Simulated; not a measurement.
Input of a run:

The input input.yaml:

```yaml
crystal:
  lattice:
    - [0.0, 3.189, 3.189]
    - [3.189, 0.0, 3.189]
    - [3.189, 3.189, 0.0]
  atoms:
    - { symbol: Ge, position: [0.0, 0.0, 0.0] }
    - { symbol: Mg, position: [0.75, 0.75, 0.75] }
    - { symbol: Mg, position: [0.25, 0.25, 0.25] }
hamiltonian:
  xc: lda
  pseudopotentials: { kind: paw_fr }
magnetization:
  noncollinear: true
  spin_orbit: true
kpoints:
  mp_grid: { grid: [5, 5, 5] }
  band_path:
    path:
      - [[0.0, 0.0, 0.0], [0.5, 0.0, 0.5], [0.5, 0.25, 0.75], [0.375, 0.375, 0.75], [0.0, 0.0, 0.0], [0.5, 0.5, 0.5], [0.625, 0.25, 0.625], [0.5, 0.25, 0.75], [0.5, 0.5, 0.5], [0.375, 0.375, 0.75]]
      - [[0.625, 0.25, 0.625], [0.5, 0.0, 0.5]]
    npoints: 14
scf:
  occupations: { method: fermi_dirac, width: 0.05 }
  n_extra_bands: 7
output:
  forces: true
  stress: true
  eigenvalues: true
  fatbands: true
```

Potentials or basis: built-in PAW.

Command:

```sh
$ dft run input.yaml --threads 2 --pin off --max-ram 5632MiB --backend cpu --events-out ev --progress --plain --runs-dir out
```

Q: What does it give for the band gap on the k mesh?

A: 0.32 eV, indirect (least direct gap 0.84 eV).

Q: Estimate the band gap along the path.

A: 0.05 eV, indirect (least direct gap 0.84 eV).

Levels at the corners of the path, in eV from the valence-band top:
```csv
point,band 31,band 32,band 33,band 34,band 35,band 36,band 37,band 38
Γ,0.00,0.00,0.00,0.00,0.84,0.84,2.71,2.71
X,-2.11,-2.11,-2.04,-2.04,0.05,0.05,0.40,0.40
W,-3.74,-3.74,-2.77,-2.77,2.69,2.69,3.61,3.61
K,-3.59,-3.59,-1.75,-1.75,0.59,0.59,3.01,3.01
Γ,0.00,0.00,0.00,0.00,0.84,0.84,2.71,2.71
L,-0.86,-0.86,-0.75,-0.75,0.83,0.83,2.67,2.67
U,-3.59,-3.59,-1.75,-1.75,0.59,0.59,3.01,3.01
W,-3.74,-3.74,-2.77,-2.77,2.69,2.69,3.61,3.61
L,-0.86,-0.86,-0.75,-0.75,0.83,0.83,2.67,2.67
K,-3.59,-3.59,-1.75,-1.75,0.59,0.59,3.01,3.01
U,-3.59,-3.59,-1.75,-1.75,0.59,0.59,3.01,3.01
X,-2.11,-2.11,-2.04,-2.04,0.05,0.05,0.40,0.40
```

Caveat: the k mesh misses the band edges, so the gap on the mesh is wider than the one along the path. Expect the measured gap to be larger: semilocal functionals such as LDA lack the derivative discontinuity.
